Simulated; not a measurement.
## A run on TiO2 that went wrong

Someone meant to compute TiO2 with r2SCAN, plane waves and PAW and wrote this input.

```yaml
crystal:
  lattice:
    - [2.706034, -2.706655, 0.0]
    - [2.706034, 2.706655, 0.0]
    - [-2.633531, 0.0, 4.796637]
  atoms:
    - { symbol: Ti, position: [0.13411, 0.86589, 0.25] }
    - { symbol: Ti, position: [0.86589, 0.13411, 0.75] }
    - { symbol: O, position: [0.331221, 0.088755, 0.667149] }
    - { symbol: O, position: [0.668779, 0.911245, 0.332851] }
    - { symbol: O, position: [0.911245, 0.668779, 0.832851] }
    - { symbol: O, position: [0.088755, 0.331221, 0.167149] }
basis:
  ecutwfc: 500
kpoints:
  mp_grid: { grid: [8, 8, 6] }
hamiltonian:
  xc: r2scan
scf:
  occupations: { method: gaussian, width: 0.02 }
  max_iter: 12
  convergence: { dr2_threshold: "1e-19 eV" }
output:
  forces: true
  stress: true
  eigenvalues: true
```

Command:

```bash
dft run input.yaml --threads 1 --pin off --max-ram 2560MiB --backend cpu --events-out ev --progress --plain --runs-dir out
```

The program printed (HF is the Harris–Foulkes energy, dr2 the density residual in eV):

```text
Pseudopotential: Ti, paw, valence charge 12, recommended cutoff 500 eV (meta_gga)
Pseudopotential: O, paw, valence charge 6, recommended cutoff 500 eV (meta_gga)
Crystal: 6 atoms, lattice volume = 70.264 Å³
Basis set: ecut = 500 eV, 1741 PW (Γ), exchange–correlation on 120×120×160 points (64 copies of the dense FFT grid, shifted against one another)
Bands: 30, of which v1, the nominal top of the filled ones, is band 24 counted from 1 (23 counted from 0)
Symmetry: 4 space group operations
Space group: C2/c (ITA 15), of the structure as read, at distance tolerance 4.1e-5 Å
k-points: 114 of 384
PAW frozen core: Ti, regenerated for the run's functional (the file was generated under x = pbe(κ = 0.804, μ = 0.2195), c = pbe(β = 0.0667))
PAW frozen core: O, regenerated for the run's functional (the file was generated under x = pbe(κ = 0.804, μ = 0.2195), c = pbe(β = 0.0667))
Initial density: superposition of atomic densities, corrected by the library's trained network
SCF iter   1: HF=-7292.602997 eV  Δρ=2.71e-2  dr2=6.12e-1  dr2_τ=3.75e-1
SCF iter   2: HF=-7292.621360 eV  Δρ=1.29e-2  dr2=6.06e-2  dr2_τ=3.27e-2
SCF iter   3: HF=-7292.613503 eV  Δρ=4.07e-3  dr2=7.47e-3  dr2_τ=5.97e-4
automatic band count: iteration 3 solves 29 bands in place of 30: the levels show a gap, and the empty bands left out lie too high to hold charge; the band table lists the bands solved (type scf.n_extra_bands for more)
SCF iter   4: HF=-7292.613366 eV  Δρ=1.18e-3  dr2=5.75e-4  dr2_τ=1.18e-4
   ...
SCF iter  10: HF=-7292.613448 eV  Δρ=1.36e-7  dr2=1.15e-11  dr2_τ=9.57e-13
SCF iter  11: HF=-7292.613448 eV  Δρ=3.43e-8  dr2=7.38e-13  dr2_τ=8.52e-14
SCF iter  12: HF=-7292.613448 eV  Δρ=5.45e-9  dr2=2.43e-14  dr2_τ=1.86e-15
automatic band count: iteration 12 solves 30 bands in place of 29: the SCF can't look for a level among the bands left out, or has no iteration left to take one in, so it keeps every band
Error: did not converge after 12 iterations: dr2 = 2.43e-14 (threshold 1.00e-19), under the density mixer `msr1`, which `scf.mixing.algorithm: auto` chose by the deck's other keys (type `scf.mixing.algorithm: msr1` to keep it); raise `scf.max_iter`, which need not help a stalled SCF …
```

Problem. Which fault does the input hold?
A. No spin polarisation on a magnet
B. An atom listed twice
C. A Hubbard U on a species that isn't in the cell
D. Starting moments without spin polarisation
E. An SCF threshold too tight for the iterations allowed

Solution. E. The residual can't fall so far within the iterations allowed. The cure is the default threshold.

Fix:

```diff
 scf:
-  max_iter: 12
-  convergence: { dr2_threshold: "1e-19 eV" }
```

Result of the mended run: a gap on the mesh of 2.44 eV, a pressure of -6.36 GPa.

The mended run took 44 s on 1 thread of Arm Neoverse V1, on a shared host, peak memory 0.63 GiB.